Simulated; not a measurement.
## Cancellation of cutoff errors in SiO₂

Method: DFT PBE, scalar-relativistic, plane waves, PAW.

```
CELL_PARAMETERS angstrom
3.97557 2.29530 2.61654
-3.97557 2.29530 2.61654
0.00000 -4.59060 2.61654
ATOMIC_POSITIONS crystal
Si 0.71567 0.28433 0.50000
Si 0.50000 0.71567 0.28433
Si 0.28433 0.50000 0.71567
O 0.30949 0.69051 0.50000
O 0.50000 0.30949 0.69051
O 0.69051 0.50000 0.30949
O 0.00000 0.33352 0.66648
O 0.66648 0.00000 0.33352
O 0.33352 0.66648 0.00000
```

The Γ-centred k-mesh is 6×6×6 and the occupation rule is Gaussian smearing, 0.02 eV. The spin treatment is unpolarised.

A second cell has all atoms moved and the lattice slightly strained:

```yaml
crystal:
  lattice:
    - [3.92958, 2.32987, 2.58190]
    - [-3.94885, 2.31411, 2.62500]
    - [-0.02328, -4.62441, 2.58629]
  atoms:
    - { symbol: Si, position: [0.72528, 0.29419, 0.49686] }
    - { symbol: Si, position: [0.48193, 0.71090, 0.27510] }
    - { symbol: Si, position: [0.28855, 0.49543, 0.71589] }
    - { symbol: O, position: [0.30231, 0.67951, 0.50622] }
    - { symbol: O, position: [0.48266, 0.32546, 0.69538] }
    - { symbol: O, position: [0.68772, 0.49964, 0.30714] }
    - { symbol: O, position: [0.00037, 0.32863, 0.65680] }
    - { symbol: O, position: [0.65987, 0.99600, 0.34285] }
    - { symbol: O, position: [0.33979, 0.66955, 0.99881] }
```

It ran on a 6×6×6 mesh. Both were run at several values of the cutoff; energies per atom at zero smearing, errors against the largest value (600 eV), which isn't proved converged itself.

| cutoff | error, first cell (meV) | error, second cell (meV) |
| --- | --- | --- |
| 200 eV | 4572.53 | 4537.91 |
| 250 eV | 1268.72 | 1269.97 |
| 300 eV | 308.24 | 308.24 |
| 350 eV | 63.01 | 62.99 |
| 420 eV | 3.89 | 3.84 |

Q: At the largest value the second cell lies 161.22 meV/atom above the first. What is the error of that difference at each value, and where does each quantity come within 1 meV/atom?

A: The error of the difference is the second cell's error less the first's:
| cutoff | difference (meV) | its error (meV) |
| --- | --- | --- |
| 200 eV | 126.60 | -34.62 |
| 250 eV | 162.48 | 1.26 |
| 300 eV | 161.22 | 0.00 |
| 350 eV | 161.21 | -0.01 |
| 420 eV | 161.18 | -0.05 |

No value below the largest brings the first cell's total energy within 1 meV/atom, while the difference is there from 300 eV on. Most of the error cancels, by a factor of about 1009 in the median. A missing short wave mostly misdescribes the region near each nucleus, which both cells share; what doesn't cancel comes largely from the change of volume and bonding.

This form isn't the usual stable structure of the compound.

Time and hardware: 12 timed runs behind this (PBE single point; inputs of 9 atoms) needed 4.2 to 43 s of wall time each (median 13 s), on 2 threads of Intel Xeon Platinum 8259CL (Skylake/Cascade Lake) or Intel Xeon Platinum 8488C (Sapphire Rapids). Launch command: `dft run input.yaml --threads 2 --pin off --max-ram 5120MiB --backend cpu --events-out ev --progress --plain --runs-dir out`. The hosts were shared with other jobs. The program was a development build.
